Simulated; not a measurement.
Runs of the program on Ti. It takes space group P6/mmm (No. 191, hexagonal). Conventional cell: a = 4.567 Å, b = 4.567 Å, c = 2.826 Å, α = 90.00°, β = 90.00°, γ = 120.00°. Ti (site symmetry -6m2) is surrounded by 11 Ti at 2.64 to 2.99 Å. Ti (site symmetry 6/mmm) has 14 Ti at 2.83 to 2.99 Å as nearest neighbours. This isn't the form of Ti at room conditions, which is hcp.

| U | gap on the mesh (eV) | pressure (GPa) |
| --- | --- | --- |
| Ti d U = 8 eV | none | 36.2 |
| Ti d U = 6 eV | none | 7.1 |
| Ti d U = 5 eV | none | 4.5 |
| Ti d U = 4 eV | none | (a) |

Alike in all rows: task single point; level PBEsol+U; potentials or basis built-in PAW; no spin polarisation; cell as given; k mesh 7 × 7 × 9; cutoff (eV) 420; smearing fermi-dirac 0.05 eV.

Q: Estimate the missing entries.

A: (a) 2.4.

Caveats: U without spin polarisation on a metal has little footing; the PAW data sets come from PBE, with cores solved anew for the run's functional, which leaves a small shift of forces and pressure; the U is typed as a test and isn't derived for this compound; the pressure on the cell as given is tens of GPa (some runs).

A gap of «none» marks a metal or a gap under the smearing width.

Runs at the PBE level aren't shown here.

Timing: 4 timed runs behind this (PBEsol+U single point; inputs of 3 atoms) took 2.5 to 20 s of wall time each, on 2 threads of Arm Neoverse V2. Launch command: `dft run input.yaml --threads 2 --pin off --max-ram 5632MiB --backend cpu --events-out ev --progress --plain --runs-dir out`. The hosts were shared with other jobs. The program was a development build.
